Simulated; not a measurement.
## Two states of KCrO₂

```
CELL_PARAMETERS angstrom
1.54267 0.89066 6.04458
-3.08534 1.78132 12.08915
0.00000 -1.78132 6.04458
ATOMIC_POSITIONS crystal
K 0.00000 0.00000 0.00000
K 0.00000 0.50000 0.00000
O 0.22410 0.11205 0.22410
O 0.22410 0.61205 0.22410
O 0.77590 0.38795 0.77590
O 0.77590 0.88795 0.77590
Cr 0.50000 0.25000 0.50000
Cr 0.50000 0.75000 0.50000
```

The numbers come from plane-wave PAW DFT: r2SCAN, with U_eff = 6.08 eV on Cr d (all-electron-ortho-atomic projectors), 500 eV, 7×4×7 Γ-centred k points, fermi-dirac occupations (width 0.1 eV). Nothing was relaxed.

State A: Cr7 up, Cr8 down (collinear spin). State B: Cr7 up, Cr8 up (collinear spin).

Task: Which state is lower, and how do they differ?

Result: State B is lower by 4.2 meV an atom at zero smearing.

| state | free energy (meV/atom) | largest moment in a small sphere (μB) | net moment (μB/cell) | gap on mesh (eV) | pressure (GPa) | largest force (eV/Å) |
| --- | --- | --- | --- | --- | --- | --- |
| A | 4.2 | 2.61 | 0.00 | 4.39 | -2.1 | 0.12 |
| B | 0.0 | 2.63 | 6.00 | 4.03 | -2.0 | 0.16 |

Origin: a database entry at a rescaled volume. Caveats: an odd or shifted mesh can miss the band edges, so this level's true gap may be smaller.

Of two timed runs behind this (inputs of 8 atoms), the shorter took 79 s of wall time and the longer 81 s, on one thread (processor not recorded). The program was a development build.
